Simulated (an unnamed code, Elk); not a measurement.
## Band structure of TlF

```yaml
crystal:
  lattice:
    - [-1.88550, 1.88550, 3.05750]
    - [1.88550, -1.88550, 3.05750]
    - [1.88550, 1.88550, -3.05750]
  atoms:
    - { symbol: Tl, position: [0.00000, 0.00000, 0.00000] }
    - { symbol: F, position: [0.50000, 0.50000, 0.00000] }
```

Atoms are numbered in the order listed.

The cell comes from COD entry 1542071, which wasn't checked; take it as a given geometry.

Spin–orbit coupling is left out, though it moves levels of the heavy atoms by tenths of an eV or more.

Theory: Elk 11.2.3 with local patches, DFT, PBE, all-electron APW+lo, Dirac cores, scalar-relativistic bands.

Sampling and basis: a Γ-centred 9×9×9 k mesh, Fermi–Dirac smearing of 0.0136 eV, R·Kmax = 8 on the mean sphere radius, lmax = 10, no spin polarisation; the unnamed code's LAPW agrees with Elk's plain run of this crystal within 0.15 eV in the gap (where the two part, Elk's levels and gaps are left out).

Points in fractions of the reciprocal vectors of this cell: Γ (0, 0, 0), X (0, 0, 0.5), P (0.25, 0.25, 0.25), N (0, 0.5, 0), M (0.5, 0.5, -0.5), S (0.345, 0.655, -0.345), S0 (-0.345, 0.345, 0.345). The path joins them by straight lines in the order Γ–X–P–N–Γ–M–S–S0–Γ; legs that retrace an earlier one aren't tabulated. Energies are in eV from the top of the valence band.

Q: Is there a gap, and where are the band edges?

A: 1.98 eV, direct at N (0, 0.5, 0).

Q: List the levels between -8 and 6 eV at the symmetry points.

A: 
Γ: -4.94, -2.84 (×2), -2.54
X: -3.85, -3.35, -2.80, -2.37, 4.33
P: -3.59 (×2), -3.38, -1.43, 5.08 (×2), 5.43
N: -5.26, -2.50, -2.37, 0.00, 1.98
M: -3.64, -3.04 (×2), -2.91, 3.10
S: -4.66, -3.21, -2.61, -0.68, 3.65, 4.18
S0: -4.66, -3.21, -2.61, -0.68, 3.65, 4.18

Q: What is the character of the state at the top of the valence band on the path?

A: F p 57 %, Tl s 34 % inside the spheres, with 9 % between them (or in higher l).

Q: What is the character of the state at the bottom of the conduction band on the path?

A: Tl p 32 %, F s 4 % inside the spheres, with 63 % between them (or in higher l).

Wall-clock times with 2 atoms in the input: unnamed code, 27 s on one thread of Intel Xeon 6975P-C (Granite Rapids). Time covers all that its run computed. Some hosts were shared, so the times are rough. The unnamed code was a development build.
